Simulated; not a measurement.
## 37Cl nuclear quadrupole resonance in GaHCl2

Cell: a computed structure from the Materials Project (it need not be an observed phase), taken as it stands.

```cif
data_GaHCl2
_symmetry_space_group_name_H-M 'C2/c'
_symmetry_Int_Tables_number 15
_cell_length_a 6.3512
_cell_length_b 12.0119
_cell_length_c 10.0317
_cell_angle_alpha 90.000
_cell_angle_beta 91.924
_cell_angle_gamma 90.000
loop_
_atom_site_label
_atom_site_type_symbol
_atom_site_symmetry_multiplicity
_atom_site_Wyckoff_symbol
_atom_site_fract_x
_atom_site_fract_y
_atom_site_fract_z
Ga Ga 8 f 0.1949 0.1321 0.5770
H H 8 f 0.3656 0.0563 0.6353
Cl9 Cl 8 f 0.8572 0.1112 0.5847
Cl13 Cl 8 f 0.2557 0.1825 0.3577
```

One atom of each set is listed; the run and its k-mesh use a cell of 16 atoms with edges of 6.79, 6.79, 10.03 Å.

Method: Kohn–Sham DFT, PBE, plane waves and PAW (field gradients read without the response of the frozen cores, which leaves them typically 4 to 6 % off), scalar-relativistic, 420 eV cutoff, Γ-centred 5×5×3 k-points, Fermi–Dirac smearing 0.02 eV.

37Cl: I = 3/2, Q = -63.93 mb (year-2017 value). Static lattice, zero field.

Question: Predict the zero-field 37Cl lines of each site.

Answer: For I = 3/2 there is one line, ν = (|C_Q|/2)(1 + η²/3)^½.

```tsv
site	atoms	V_zz (10²¹ V/m²)	C_Q (MHz)	η	line frequencies (MHz)
Cl9	4	18.17	-28.1	0.16	14.1
Cl13	4	-14.31	22.1	0.36	11.3
```

Question: And for Cl-35 (I = 3/2, Q = -81.12 mb) on Cl9?

Answer: C_Q scales with Q to -35.6 MHz, with lines at 17.9 MHz.

At Cl9 V_zz points along its bond to Ga (within 2°). At Cl13 V_zz stands upright on the plane of its two bonds (within 1°).

Run time: the run behind this (16 atoms in its input) took 26 s (wall time) on one thread of AMD EPYC 9R14 (Zen 4), with a peak memory of 0.85 GiB. Launch command: `dft run input.yaml --threads 1 --pin off --max-ram 3072MiB --backend cpu --events-out ev --progress --plain --runs-dir out`. The host was shared, and the program was a development build.
